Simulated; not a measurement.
GaP: an alloy series on one sublattice

GaP, P6_3mc, a = 3.833 Å, c = 6.318 Å. This isn't the usual stable structure of the compound. The program: PBEsol, PAW, 420 eV, Γ-centred 8×4×4 mesh on 8 atoms, Gaussian smearing 0.02 eV; no spin polarisation. In replaces Ga on a share x of its sites in ordered cells of 8 atoms, relaxed within their symmetry; both ends keep this structure, and each row is the lowest of the orders tried at that x (1 to 2). The mixing energy is per mixed site over the two ends. Neither end has its usual structure, and against the stable forms the mixing energies would lie higher.

```tsv
x	mixing energy (meV/site)	V (Å³/atom)
0.000	0.0	20.096
0.250	?	?
0.500	31.9	22.608
0.750	36.2	23.981
1.000	0.0	25.393
```

Fit the regular-solution form ΔH = Ω x(1 − x), and V = the straight line between the end volumes + b x(1 − x), to the other rows and predict the missing row.

With w = x(1 − x): x = 0.500, w = 0.2500, ΔH/w = 128, excess volume -0.136; x = 0.750, w = 0.1875, ΔH/w = 193, excess volume -0.088. Least squares through zero (Σ w·y / Σ w²) gives Ω = 151.2 meV and b = -0.5179 Å³. ΔH/w isn't constant, so Ω is only an average. At face value a random solution would unmix below Ω/2k_B = 880 K. The orders tried at one x differ by up to 42 meV/site, and taking the lowest tends to put Ω under a random alloy's. At x = 0.250, w = 0.1875: ΔH = 28.3 meV/site and V = 21.323 Å³/atom (computed 21.344). The run gave 40.8 meV/site, so the fit is 12.5 meV/site too low, within twice the rms miss on the fitted rows (6.9 meV/site): the form describes this series only roughly.

The computed energies at x = 0.250 and 0.750 differ by 4.6 meV/site, though both cells hold the same order with the two species exchanged: a skew, which a form symmetric in x can't hold.

Cost: 6 runs of about 16 core-minutes in all, on Intel Xeon Platinum 8259CL (Skylake/Cascade Lake) (shared hosts).